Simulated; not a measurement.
## K₄Al₃Si₃ClO₁₂: field gradients at two levels of theory

Cell: an entry of the Crystallography Open Database (COD; perhaps a calculated or model structure) whose atoms were relaxed with PBE, the cell held.

Space group P-43n (No. 218); a = 9.2530 Å.

```
site  Wyckoff  site symmetry       x       y       z
   K       8e            .3.  0.1837  0.1837  0.1837
  Al       6c           -4..  0.2500  0.5000  0.0000
  Si       6d           -4..  0.2500  0.0000  0.5000
  Cl       2a            23.  0.0000  0.0000  0.0000
   O      24i              1  0.1539  0.1447  0.4720
```

One atom of each set is listed.

First run. All values are calculated (DFT, PBE, plane waves and PAW, scalar-relativistic, 420 eV cutoff, Γ-centred 3×3×3 k-points, Fermi–Dirac smearing 0.02 eV), not measured.

```
site  V_zz (10²¹ V/m²)     η
   K              0.14  0.00
  Al             -0.24  0.00
  Si              0.30  0.00
   O              6.84  0.11
```

Second run. The same atoms and settings, except that the functional is PBEsol.

Problem. Given the first result, estimate the second.

Solution. 

```
site   V_zz     η  change of V_zz
   K  0.065  0.00           -0.07
  Al  -0.23  0.00           +0.01
  Si   0.31  0.00           +0.01
   O   6.69  0.10           -0.15
```

The largest change of V_zz is on O, from 6.84 to 6.69. In per cent, |V_zz| changes by -2 on O (all sites that start above 0.5). Sites without a gradient aren't listed.

The database entry as given showed forces above 3 eV/Å or a pressure above 30 GPa, though relaxing it moves no atom far.

Of two timed runs behind this (inputs of 46 atoms), the shorter took 37 s of wall time and the longer 2.6 min, on one thread of AMD EPYC 9R45 (Zen 5). Launch command: `dft run input.yaml --threads 1 --pin off --max-ram 3072MiB --backend cpu --events-out ev --progress --plain --runs-dir out`. The hosts were shared, and the program was a development build.
